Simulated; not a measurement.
# HfPbO3 (Pm-3m): settings compared, part 2 of 2

Earlier steps stand in the parts before.

## Step 5: Projected density of states, PBEsol+U

Contents of input.yaml:

```yaml
crystal:
  lattice:
    - [4.155481, 0.0, 0.0]
    - [0.0, 4.155481, 0.0]
    - [0.0, 0.0, 4.155481]
  atoms:
    - { symbol: Pb, position: [0.0, 0.0, 0.0] }
    - { symbol: Hf, position: [0.5, 0.5, 0.5] }
    - { symbol: O, position: [0.5, 0.5, 0.0] }
    - { symbol: O, position: [0.5, 0.0, 0.5] }
    - { symbol: O, position: [0.0, 0.5, 0.5] }
hamiltonian:
  xc: pbesol
  pseudopotentials: { kind: paw }
  hubbard: { sites: [{ species: Hf, l: d, u_eff: 3.0 }] }
kpoints:
  mp_grid: { grid: [7, 7, 7] }
scf:
  occupations: { method: fermi_dirac, width: 0.05 }
  n_extra_bands: 12
output:
  forces: true
  stress: true
  eigenvalues: true
  dos: { projected: true, de: 0.05, nscf_kmesh: { grid: [11, 11, 11] } }
```

Potentials or basis: built-in PAW.

Launch:

```bash
$ dft run input.yaml --threads 2 --pin off --max-ram 5632MiB --backend cpu --events-out ev --progress --plain --runs-dir out
```

Log:

```text
Warning: RAYON_NUM_THREADS=2 ignored (pool sized by the plan → 2); use --threads N
Pb: projections on atomic orbitals take those of the free atom [Xe 4f14] 5d10 6s2 6p2, of charge +0.00 (hamiltonian.pseudopotentials.projection_atoms); the dataset's partial waves leave at most 2.1e-5 of an orbital's norm unspanned inside its sphere
Hf: projections on atomic orbitals take those of the free atom [Kr 4d10] 4f14 5s2 5p6 5d2 6s2, of charge +0.00 (hamiltonian.pseudopotentials.projection_atoms); the dataset's partial waves leave at most 4.9e-5 of an orbital's norm unspanned inside its sphere
O: projections on atomic orbitals take those of the free atom [He] 2s2 2p4, of charge +0.00 (hamiltonian.pseudopotentials.projection_atoms); the dataset's partial waves leave at most 1.9e-8 of an orbital's norm unspanned inside its sphere
[... 80 lines left out ...]
  k-point 1: bands = ["-49.1510", "-17.9534", "-17.9289", "-17.9289", "-5.7395", "-5.0027", "-4.9737", "-4.4846", "-4.4846", "-4.4803", "-4.3219", "-4.2713", "0.9816", "0.9816", "0.9934", "1.0125", "1.0141", "1.0158", "1.0158", "4.7566", "8.4868", "8.4868", "8.5121", "10.1010", "10.1010", "10.1784", "10.3104", "10.6997", "10.6997", "15.9696", "16.2622", "16.2622", "16.5382", "17.5344", "17.5344", "19.7629", "20.3892", "20.8516", "21.0306", "22.1778", "26.8055"]
  k-point 2: bands = ["-49.1501", "-18.0068", "-17.9272", "-17.9272", "-5.5532", "-4.9207", "-4.8290", "-4.4939", "-4.4939", "-4.4800", "-4.4097", "-4.2124", "0.9836", "0.9836", "1.0125", "1.0137", "1.0196", "1.0196", "1.0281", "4.4224", "7.9730", "8.6336", "8.6336", "9.7698", "9.7698", "10.0727", "10.3145", "10.6900", "10.6900", "14.9393", "15.9922", "16.5589", "16.5589", "17.8469", "17.8469", "19.8628", "21.1538", "21.4162", "21.9881", "24.5758", "25.7050"]
  k-point 19: bands = ["-49.1497", "-18.0408", "-18.0403", "-18.0403", "-4.8576", "-4.8303", "-4.8303", "-4.4542", "-4.4542", "-3.9478", "-3.9185", "-3.9185", "1.0074", "1.0292", "1.0292", "1.0295", "1.1007", "1.1043", "1.1043", "4.8994", "6.7650", "6.9274", "6.9274", "7.3885", "7.5309", "7.5309", "11.0934", "11.0934", "11.1204", "16.2907", "16.7330", "16.7330", "19.2353", "19.2820", "19.2820", "21.8250", "21.8250", "22.1709", "24.6577", "24.6577", "24.8335"]
Occupation matrices written to <dir>
```

dos.tsv:

```text
# E-E_F[eV]	g_bin_mean(E)[states/eV]	N(E)
# format = dft-dos/2
# fermi_ev = 12.442174
# fermi_mp_grid = 11 11 11
# fermi_mp_shift = 0 0 0
# nscf_kmesh_grid = 11 11 11
# nscf_kmesh_shift = 0 0 0
# g_bin_mean(E): the states in a bin one row spacing wide, centred on E, divided by that spacing. States that the method places at a single energy (under output.dos.method: tetrahedron, those of a tetrahedron whose four corners have one energy) are counted whole in the row whose bin holds that energy (on the edge of two bins, in the lower row). The sum of g_bin_mean over a run of rows, times the row spacing, is the number of states from half a spacing under the first of them to half a spacing over the last (a plain sum, not the trapezoid rule).
-62.093315	0.000000e0	0.000000e0
-62.043315	0.000000e0	0.000000e0
-61.993315	0.000000e0	0.000000e0
-61.943315	0.000000e0	0.000000e0
-61.893315	0.000000e0	0.000000e0
-61.843315	0.000000e0	0.000000e0
[... 1549 lines left out ...]
15.656685	0.000000e0	8.200000e1
15.706685	0.000000e0	8.200000e1
```

occupation_matrices:

```text
# The occupation matrices of the corrected shells as a run of the program 0.0.0 ended. An entry of
# hamiltonian.hubbard.sites starts from them by `starting_ns: <path of this file>`, where that key's refused
# combinations let it.
# Free energy -29037.858356 eV.
# projection_atom_Pb: [Xe 4f14] 5d10 6s2 6p2
# projection_atom_Hf: [Kr 4d10] 4f14 5s2 5p6 5d2 6s2
# projection_atom_O: [He] 2s2 2p4
format: dft-occupation-matrices/1
state: converged
spin: unpolarized
projectors: all-electron-ortho-atomic
projection_frame: null
lattice: # Å
  - [4.155481, 0.0, 0.0]
  - [0.0, 4.155481, 0.0]
  - [0.0, 0.0, 4.155481]
atoms: # fractions of the lattice vectors
  - {symbol: Pb, position: [0.0, 0.0, 0.0]}
  - {symbol: Hf, position: [0.5, 0.5, 0.5]}
  - {symbol: O, position: [0.5, 0.5, 0.0]}
  - {symbol: O, position: [0.5, 0.0, 0.5]}
  - {symbol: O, position: [0.0, 0.5, 0.5]}
sites: # a site counts the atoms from 0
  - {site: 1, l: d, shell: 5, starting_ns: [{spin: up, occupation_matrix: site1_d}]} # 2.173 electrons, filled orbitals 0
occupation_matrices: # on the real harmonics m = 0, +1, -1, ... of the Cartesian axes; of spinors up first
  site1_d:
    matrix:
      - [0.2788824105109521, 0.0, 0.0, -2.710505431213761e-18, -1.6263032587282567e-19]
      - [0.0, 0.17628717718687084, -1.8973538018496328e-19, 0.0, 0.0]
      - [0.0, -8.131516293641283e-20, 0.17628717718687087, 0.0, 0.0]
      - [-6.938893903907228e-18, 0.0, 0.0, 0.2788824105109521, 0.0]
      - [-1.6263032587282567e-19, 0.0, 0.0, 7.453889935837843e-20, 0.1762871771868708]
```

It took 7.5 s on 2 threads of Arm Neoverse V2, shared host; peak memory 0.45 GiB.

Results:

* Free energy: -29037.8584 eV
* Pressure: -2.7 GPa
* Band gap on the k mesh: 2.57 eV, indirect (least direct gap 2.71 eV)

States per cell in windows of 1 eV (zero at the valence-band top; states under -8 eV left out):
| from (eV) | total | O 2p | Hf 5d | Pb 6p | Pb 6s | O 2s | Hf 6s |
| --- | --- | --- | --- | --- | --- | --- | --- |
| -8.0 | 0.11 | 0.02 | 0.02 | 0.00 | 0.07 | 0.00 | 0.00 |
| -7.0 | 1.89 | 0.26 | 0.14 | 0.02 | 1.39 | 0.06 | 0.01 |
| -6.0 | 0.00 | 0.00 | 0.00 | 0.00 | 0.00 | 0.00 | 0.00 |
| -5.0 | 0.43 | 0.31 | 0.04 | 0.02 | 0.00 | 0.00 | 0.05 |
| -4.0 | 3.33 | 2.29 | 0.58 | 0.25 | 0.02 | 0.03 | 0.12 |
| -3.0 | 4.22 | 3.11 | 0.46 | 0.41 | 0.07 | 0.05 | 0.03 |
| -2.0 | 3.86 | 3.11 | 0.34 | 0.11 | 0.16 | 0.03 | 0.01 |
| -1.0 | 5.93 | 5.40 | 0.11 | 0.10 | 0.17 | 0.02 | 0.00 |
| 0.0 | 0.24 | 0.24 | 0.00 | 0.00 | 0.00 | 0.00 | 0.00 |
| 1.0 | 0.00 | 0.00 | 0.00 | 0.00 | 0.00 | 0.00 | 0.00 |
| 2.0 | 0.08 | 0.01 | 0.00 | 0.06 | 0.00 | 0.01 | 0.00 |
| 3.0 | 1.24 | 0.15 | 0.05 | 0.90 | 0.02 | 0.09 | 0.01 |
| 4.0 | 2.06 | 0.35 | 0.15 | 1.45 | 0.01 | 0.06 | 0.00 |
| 5.0 | 3.44 | 0.58 | 1.03 | 1.74 | 0.00 | 0.02 | 0.00 |
| 6.0 | 2.13 | 0.26 | 1.40 | 0.39 | 0.01 | 0.00 | 0.00 |
| 7.0 | 2.68 | 0.46 | 1.88 | 0.17 | 0.02 | 0.00 | 0.00 |

Eigenvalues of the final occupation matrices:
| site | spin | trace | eigenvalues |
| --- | --- | --- | --- |
| site 1 | 1 | 1.09 | 0.18 0.18 0.18 0.28 0.28 |

Caveat: odd divisions of the mesh miss points on the zone boundary, where band edges often lie, so the gap on the mesh can be too wide; the pressure holds a Pulay correction of +0.6 GPa for the finite cutoff; spin-orbit coupling is left out, which as a rule narrows the gap of such compounds by several tenths of an eV; the PAW data sets come from PBE, with cores solved anew for the run's functional, which leaves a small shift of forces and pressure. A k mesh can miss the band edges.

## Step 6: Overview

| level | U | hubbard projectors | double counting | gap on the mesh (eV) | pressure (GPa) |
| --- | --- | --- | --- | --- | --- |
| PBEsol | - | - | - | 2.62 | -4.4 |
| PBEsol+U | Hf d U = 1 eV | ortho-atomic (the default) | fll (the default) | 2.60 | -3.9 |
| PBEsol+U | Hf d U = 2 eV | ortho-atomic (the default) | fll (the default) | 2.59 | -3.3 |
| PBEsol+U | Hf d U = 3 eV | ortho-atomic (the default) | fll (the default) | 2.57 | -2.7 |

Alike in all rows: task projected density of states; potentials or basis built-in PAW; no spin polarisation; cell as given; k mesh 7 × 7 × 7; cutoff (eV) 420; smearing fermi-dirac 0.05 eV.

On the cell as given the gap runs from 2.57 eV (PBEsol+U) to 2.62 eV (PBEsol). The pressure there spans -4.4 GPa (PBEsol) to -2.7 GPa (PBEsol+U); a positive pressure means that this level wants a larger cell, a negative one a smaller.

Caveats: odd divisions of the mesh miss points on the zone boundary, where band edges often lie, so the gap on the mesh can be too wide; spin-orbit coupling is left out, which as a rule narrows the gap of such compounds by several tenths of an eV; the PAW data sets come from PBE, with cores solved anew for the run's functional, which leaves a small shift of forces and pressure.

Absolute energies hang on the potentials; compare differences alone.
